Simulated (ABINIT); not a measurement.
Runs of ABINIT 10.8.3 (patched build) on Si. Symmetry: Fd-3m, No. 227, cubic system. Conventional cell: a = 5.444 Å, b = 5.444 Å, c = 5.444 Å, α = 90.00°, β = 90.00°, γ = 90.00°. Si (site symmetry -43m) is surrounded by 4 Si at 2.36 Å. 

```csv
task,level,k mesh,smearing,stop of the response cycle (tolvrs),acoustic sum rule (asr),most SCF steps,thinning of the exchange mesh (fockdownsampling),dielectric constant that sets the share,gap on the mesh (eV),pressure (GPa)
single point,PBE,6 × 6 × 6,fixed,-,-,-,-,-,0.72,1.3
single point,PBE,6 × 6 × 6,fermi-dirac 0.05 eV,-,-,-,-,-,0.72,1.3
dielectric tensor,PBE,"4 × 4 × 4, with 4 shifts",fixed,1e-08,1,-,-,-,-,1.2
single point,PBE0,6 × 6 × 6,fixed,-,-,60,-,-,(a),-0.3
single point,PBE-EpsX,8 × 8 × 8,fixed,-,-,60,2 × 2 × 2,13.8626,1.00,-
```

Alike in all rows: potentials or basis PseudoDojo NC SR PBE v0.4.1 standard; no spin polarisation; cell as given; cutoff (eV) 381.

Q: Fill in the values left out.

A: (a) 1.96.

Caveats: the potentials were made for another functional, which shifts forces and pressure (some runs).

A k mesh can miss the band edges.

Timing: 5 timed runs behind this (inputs of 2 atoms) needed 0.81 s to 2.4 min of wall time each (median 8.4 s), on 4 to 8 MPI ranks of AMD EPYC 9R45 (Zen 5) or Arm Neoverse V2. The hosts were shared with other jobs.
